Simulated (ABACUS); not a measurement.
## Rb2PdC2: single point with PBE

The system is Rb2PdC2.

```
CELL_PARAMETERS angstrom
5.35810 0.00000 0.00000
-2.67905 4.64025 0.00000
0.00000 0.00000 5.28880
ATOMIC_POSITIONS crystal
Pd 0.00877 0.01182 0.00654
Rb 0.66660 0.34066 0.71567
Rb 0.32889 0.65514 0.27353
C 0.00407 0.99995 0.61530
C 0.99911 0.99858 0.37457
```

The cell isn't the ideal one: atoms moved at random, drawn with an rms of 0.05 Å.

```json
{
  "Program": "ABACUS 3.10.1",
  "Task": "single point",
  "Functional": "PBE",
  "Potentials or basis": "PseudoDojo NC SR 0.4.1 PBE standard",
  "Cutoff": "1116 eV",
  "Density cutoff": "4463 eV",
  "Basis": "plane waves",
  "k mesh": "6 × 6 × 5",
  "Occupations": "fermi-dirac, width 0.05 eV",
  "Spin": "no spin polarisation"
}
```

- Largest force: 1.252 eV/Å
- Band gap on the k mesh: 1.94 eV, indirect (least direct gap 1.95 eV)

Forces on the atoms (eV/Å):
```
Pd  -0.046 -0.353 -1.200
Rb   0.071 -0.064  0.015
Rb  -0.016  0.162  0.033
C   -0.083  0.151  0.246
C    0.073  0.105  0.907
```

Levels at points of the mesh, in eV from the valence-band top:
```
           k point  band 18  band 19  band 20  band 21  band 22  band 23  band 24  band 25  band 26  band 27
(0.00, 0.00, 0.00)    -1.65    -1.65    -1.19    -0.96    -0.95     3.89     4.03     5.12     5.18     5.37
(0.50, 0.00, 0.00)    -1.70    -1.58    -1.04    -0.92    -0.34     2.57     3.46     4.45     5.42     5.67
(0.00, 0.50, 0.00)    -1.71    -1.57    -1.04    -0.93    -0.33     2.54     3.42     4.43     5.33     5.73
(0.50, 0.50, 0.00)    -1.70    -1.58    -1.04    -0.92    -0.34     2.59     3.46     4.45     5.38     5.81
```

It took 72 s on 4 MPI ranks on AMD EPYC 9R45 96-Core Processor (Zen 5), with other jobs on the host, peak memory 1.2 GiB a rank.

Caveat: an odd mesh through Γ misses points on the zone boundary, where band edges often lie.
